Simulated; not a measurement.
## LiPd under pressure: fit and missing row

LiPd, P-6m2, a = 2.798 Å, c = 4.162 Å. The structure is a COD entry; whether it is the stable form wasn't checked. The program: PBE, PAW, 420 eV, Γ-centred 18×18×10 mesh on 2 atoms, Gaussian smearing 0.10 eV; no spin polarisation. Cell and atoms are relaxed at each pressure, and no other structure is tried, so the rows at high pressure may lie past a change of phase.

```
V (Å³/atom) P (GPa)
          ?    60.00
     11.193    30.00
     12.257    15.00
     12.968     7.97
     13.621     2.99
     14.113     0.00
     14.727    -3.01
```

Question: Take V0 = 14.113 Å³/atom, fit the third-order Birch–Murnaghan form to the other rows, and predict the missing volume.

Answer: With the Eulerian strain f = ½[(V0/V)^(2/3) − 1] and y = P/[3f(1 + 2f)^(5/2)], the form is the line y = B0 + 1.5 B0 (B0′ − 4) f. Rows (f, y): 0.08356, 81.3; 0.04928, 80.2; 0.02901, 79.5; 0.01197, 78.5; -0.01400, 76.9. Means f = 0.03196, y = 79.280; Σ(Δf)² = 0.005483, ΣΔfΔy = 0.2445; the slope is their ratio. y = 77.85 + 44.59 f GPa, so B0 = 77.8 GPa and B0′ = 4 + 2 × (44.59)/(3 × 77.85) = 4.38. P = 60.00 GPa is met at f = 0.13261 (y = 83.76), so V = V0 (1 + 2f)^(−3/2) = 9.917 Å³/atom. The run gave 9.879 Å³/atom, so the fit is 0.038 Å³/atom too high, 0.78 % of the span of the series, against an rms of 0.003 Å³/atom on the fitted rows. The row lies outside the fitted range. The points of y bend away from a line: a fourth-order term fitted to them gives P = 59.63 GPa at this row's volume (the line 61.17, the run 60.00).

The mesh isn't the same in all rows (18×18×10, 18×18×12).

Timing: 7 of the runs behind this (inputs of 2 atoms) took 22 to 45 s of wall time each (median 32 s), on one thread of Intel Xeon 6975P-C (Granite Rapids), where recorded. Among them: PBE cell relaxation, 22 s. Launch command of the longest: `dft run input.yaml --threads 1 --pin off --max-ram 1331MiB --backend cpu --events-out ev --progress --plain --runs-dir out`. Some hosts were shared with other jobs. The program was a development build.
